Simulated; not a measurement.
**HgTe: moving Te off its site**

HgTe, P3_121, a = 4.655 Å, c = 10.423 Å (as given, not relaxed at this level: -1.7 GPa, forces to 0.03 eV/Å). This isn't the usual stable structure of the compound. The program: PBEsol, PAW, 420 eV, Γ-centred 6×6×4 mesh on 6 atoms, Gaussian smearing 0.05 eV; no spin polarisation.

```
Hg Te
1.0
     4.65544    0.00000    0.00000
    -2.32772    4.03173    0.00000
     0.00000    0.00000   10.42319
Hg Te
3 3
Direct
  0.31614 0.31614 0.00000
  0.00000 0.68386 0.66667
  0.68386 0.00000 0.33333
  0.48557 0.48557 0.50000
  0.00000 0.51443 0.16667
  0.51443 0.00000 0.83333
```

Atom 4 (Te) moves by x along the unit vector (1.000, 0.000, 0.000), with its periodic images; all else is held. y is the free energy of the cell over the start, F the force along the path summed over the moved atoms.

```
  x (Å) y (meV) F (eV/Å)
-0.1000    15.90      0.30
-0.0750     9.23      0.23
-0.0500     4.29      0.16
-0.0250        ?         ?
 0.0000     0.00      0.01
 0.0250     0.88     -0.08
 0.0500     3.93     -0.17
 0.0750     9.27     -0.26
 0.0875    12.84     -0.31
 0.1000    17.03     -0.36
```

Q: Fit y = c2 x² + c3 x³ + c4 x⁴ to the energies of the other rows, give the force constant, and predict energy and force of the missing row.

A: Least squares on the rows shown. y = 1634.3 x² + 448.86 x³ + 1168.0 x⁴. The force constant is 2 c2 = 3.27 eV/Å² (for all images moving together, not for a lone atom). The force −dy/dx at the missing row is 0.08 eV/Å (computed 0.09). At x = -0.0250 the fit asked for gives 1.01 meV. The run gave 1.17 meV, so the fit is 0.16 meV too low, within the rms miss on the fitted rows (0.17 meV).

Spin–orbit coupling is left out, which can shift energies with elements as heavy as these.

Timing: 10 of the runs behind this (PBEsol single point; inputs of 6 atoms) needed 31 to 66 s of wall time each (median 55 s), on 2 threads of AMD EPYC 7R43 (Zen 3). Launch command: `dft run input.yaml --threads 2 --pin off --max-ram 5120MiB --backend cpu --events-out ev --progress --plain --runs-dir out`. The hosts were shared, and the program was a development build.
